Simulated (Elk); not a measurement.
# Bands of Rb

```
CELL_PARAMETERS angstrom
-2.53413 2.53413 3.72485
2.53413 -2.53413 3.72485
2.53413 2.53413 -3.72485
ATOMIC_POSITIONS crystal
Rb 0.00000 0.00000 0.00000
```

Structure from Materials Project entry mp-975519 (possibly hypothetical), not relaxed further.

Computed with Elk 11.2.3 with local patches, DFT, PBE, all-electron APW+lo, Dirac cores, scalar-relativistic bands.

Settings: a Γ-centred 8×8×8 k mesh, Fermi–Dirac smearing of 0.0272 eV, R·Kmax = 8 on the mean sphere radius, lmax = 10, no spin polarisation; local orbitals for empty d or f shells were added to the species files; no run of a second program bears this one out, and levels, gaps and moments can depend on Elk's basis and start.

Points in fractions of the reciprocal vectors of this cell: Γ (0, 0, 0), X (0, 0, 0.5), P (0.25, 0.25, 0.25), N (0, 0.5, 0), M (0.5, 0.5, -0.5), S (0.366, 0.634, -0.366), S0 (-0.366, 0.366, 0.366). The path joins them by straight lines in the order Γ–X–P–N–Γ–M–S–S0–Γ; legs that retrace an earlier one aren't tabulated. Energies are in eV from the Fermi level.

Question: Metal or insulator at this level of theory?

Answer: No gap opens: metallic or semimetallic.

Question: Tabulate bands 3 to 8, counted from the lowest band of the run, along the path.

Answer: 
```
k (1/Å)  point  band 3  band 4  band 5  band 6  band 7  band 8
   0.00      Γ  -12.92  -12.92   -1.85    3.52    3.65    3.65
   0.11         -12.92  -12.92   -1.79    3.50    3.53    3.65
   0.22         -12.92  -12.92   -1.62    3.18    3.57    3.67
   0.33         -12.93  -12.93   -1.35    2.82    3.65    3.71
   0.44         -12.94  -12.93   -0.98    2.49    3.17    3.76
   0.55         -12.94  -12.94   -0.53    2.22    2.64    3.91
   0.66         -12.95  -12.94   -0.03    2.02    2.17    4.06
   0.77         -12.95  -12.94    0.46    1.74    1.90    4.21
   0.88      X  -12.95  -12.95    0.75    1.48    1.86    4.28
   0.98         -12.95  -12.95    0.80    1.49    1.84    3.76
   1.09         -12.96  -12.95    0.94    1.51    1.77    3.14
   1.19         -12.97  -12.95    1.13    1.56    1.69    2.65
   1.30      P  -12.97  -12.95    1.23    1.62    1.62    2.44
   1.40         -12.97  -12.94    1.13    1.39    1.78    2.70
   1.50         -12.96  -12.94    0.97    1.02    2.10    3.14
   1.61         -12.95  -12.94    0.68    0.85    2.50    3.44
   1.71         -12.94  -12.93    0.42    0.76    2.93    3.43
   1.81         -12.93  -12.93    0.25    0.71    3.32    3.34
   1.92      N  -12.93  -12.93    0.20    0.69    3.30    3.50
   2.03         -12.93  -12.93   -0.13    1.04    3.33    3.53
   2.13         -12.93  -12.93   -0.60    1.56    3.41    3.61
   2.24         -12.93  -12.92   -1.02    2.08    3.52    3.71
   2.35         -12.92  -12.92   -1.37    2.58    3.61    3.77
   2.45         -12.92  -12.92   -1.63    3.05    3.63    3.74
   2.56         -12.92  -12.92   -1.79    3.43    3.60    3.68
   2.67      Γ  -12.92  -12.92   -1.85    3.52    3.65    3.65
   2.77         -12.92  -12.92   -1.80    3.40    3.66    3.66
   2.88         -12.92  -12.92   -1.64    3.13    3.71    3.71
   2.98         -12.93  -12.93   -1.38    2.81    3.52    3.79
   3.09         -12.93  -12.93   -1.04    2.52    2.97    3.92
   3.20         -12.94  -12.94   -0.62    2.28    2.46    4.08
   3.30         -12.94  -12.94   -0.15    1.98    2.10    4.27
   3.41         -12.94  -12.94    0.33    1.53    2.00    4.45
   3.51      M  -12.94  -12.94    0.62    1.25    1.96    4.53
   3.61         -12.95  -12.94    0.66    1.26    1.93    4.10
   3.70         -12.95  -12.94    0.79    1.29    1.80    3.75
   3.80         -12.96  -12.94    0.98    1.35    1.51    3.68
   3.84      S  -12.97  -12.94    1.07    1.34    1.38    3.75
   3.90         -12.97  -12.94    1.03    1.16    1.57    3.84
   4.01         -12.96  -12.93    0.80    0.90    2.07    3.83
   4.11         -12.95  -12.93    0.50    0.79    2.57    3.68
   4.22         -12.94  -12.93    0.29    0.72    3.02    3.56
   4.33         -12.93  -12.93    0.20    0.69    3.29    3.51
   4.43         -12.93  -12.93    0.23    0.70    3.19    3.52
   4.54         -12.94  -12.93    0.38    0.75    2.81    3.61
   4.65         -12.95  -12.93    0.64    0.84    2.33    3.75
   4.76         -12.96  -12.93    0.96    0.98    1.82    3.90
   4.86     S0  -12.97  -12.94    1.07    1.34    1.38    3.75
   4.97         -12.97  -12.93    0.72    1.50    1.50    3.89
   5.08         -12.96  -12.93    0.17    1.66    1.89    3.84
   5.18         -12.95  -12.93   -0.35    1.88    2.33    3.88
   5.29         -12.94  -12.92   -0.81    2.17    2.78    4.00
   5.40         -12.93  -12.92   -1.21    2.52    3.18    4.05
   5.50         -12.92  -12.92   -1.52    2.91    3.45    3.86
   5.61         -12.92  -12.92   -1.73    3.31    3.53    3.72
   5.72         -12.92  -12.92   -1.83    3.52    3.60    3.66
   5.77      Γ  -12.92  -12.92   -1.85    3.52    3.65    3.65
```

Cost: the Elk run behind this took 3.3 min of wall time on one thread of Arm Neoverse N1. Launch command: `OMP_NUM_THREADS=1 elk`. The host was shared with other jobs.
